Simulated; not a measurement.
# LiMgAlH6: gradients before and after relaxing the atoms

Start: a computed structure from the Materials Project (it need not be an observed phase), taken as it stands.

Space group P321 (No. 150); a = 8.0005, c = 4.3738 Å, γ = 120.00°.

| site | Wyckoff | site symmetry | x | y | z |
| --- | --- | --- | --- | --- | --- |
| Li | 3f | .2. | 0.2958 | 0.2958 | 0.5000 |
| Mg | 3e | .2. | 0.6367 | 0.6367 | 0.0000 |
| Al7 | 1a | 32. | 0.0000 | 0.0000 | 0.0000 |
| Al8 | 2d | 3.. | 0.3333 | 0.6667 | 0.4968 |
| H10 | 6g | 1 | 0.2092 | 0.0943 | 0.7793 |
| H16 | 6g | 1 | 0.8740 | 0.4554 | 0.7294 |
| H22 | 6g | 1 | 0.5413 | 0.7639 | 0.7236 |

One atom of each set is listed.

Method: Kohn–Sham DFT, PBE, plane waves and PAW, scalar-relativistic, 420 eV cutoff, Γ-centred 4×4×6 k-points, Fermi–Dirac smearing 0.02 eV.

The largest force at the start is 0.067 eV/Å. Relaxing the ions at fixed cell moves them by 0.010 Å at most (atom 21, H) and 0.007 Å rms.

```csv
site,moved (Å),first shell before,first shell after,V_zz before (10²¹ V/m²),η before
Li,0.002,6 H at 1.86–1.99 Å,6 H at 1.86–2.00 Å,-0.027,0.33
Mg,0.007,6 H at 1.92–1.99 Å,6 H at 1.93–1.98 Å,0.29,0.23
Al7,0.000,6 H at 1.74 Å,6 H at 1.74 Å,0.26,0.00
Al8,0.004,6 H at 1.75 Å,6 H at 1.74–1.75 Å,0.34,0.00
H10,0.007,"1 Al at 1.74 Å, 1 Li at 1.86 Å, 1 Mg at 1.99 Å","1 Al at 1.74 Å, 1 Li at 1.86 Å, 1 Mg at 1.98 Å",-0.58,0.84
H16,0.010,"1 Al at 1.75 Å, 1 Mg at 1.92 Å, 1 Li at 1.99 Å","1 Al at 1.75 Å, 1 Mg at 1.93 Å, 1 Li at 2.00 Å",0.73,0.55
H22,0.006,"1 Al at 1.75 Å, 1 Li at 1.94 Å, 1 Mg at 1.96 Å","1 Al at 1.74 Å, 1 Li at 1.94 Å, 1 Mg at 1.97 Å",0.67,0.65
```

Task: How do the gradients change?

Result: 

```
site  V_zz after  η after  change of V_zz
  Li      -0.026     0.29            0.00
  Mg        0.31     0.19           +0.02
 Al7        0.29     0.00           +0.03
 Al8        0.35     0.00           +0.01
 H10       -0.59     0.84           -0.01
 H16        0.74     0.53           +0.01
 H22        0.69     0.63           +0.02
```

The largest change of V_zz is on Al7, from 0.26 to 0.29. In per cent, |V_zz| changes by +1 to +3 on H (all sites that start above 0.5).

Timing: of two timed runs behind this (inputs of 27 atoms), the shorter needed 30 s of wall time and the longer 60 s, on one thread of Arm Neoverse V1. Launch command: `dft run input.yaml --threads 1 --pin off --max-ram 2560MiB --backend cpu --events-out ev --progress --plain --runs-dir out`. The hosts were shared, and the program was a development build.
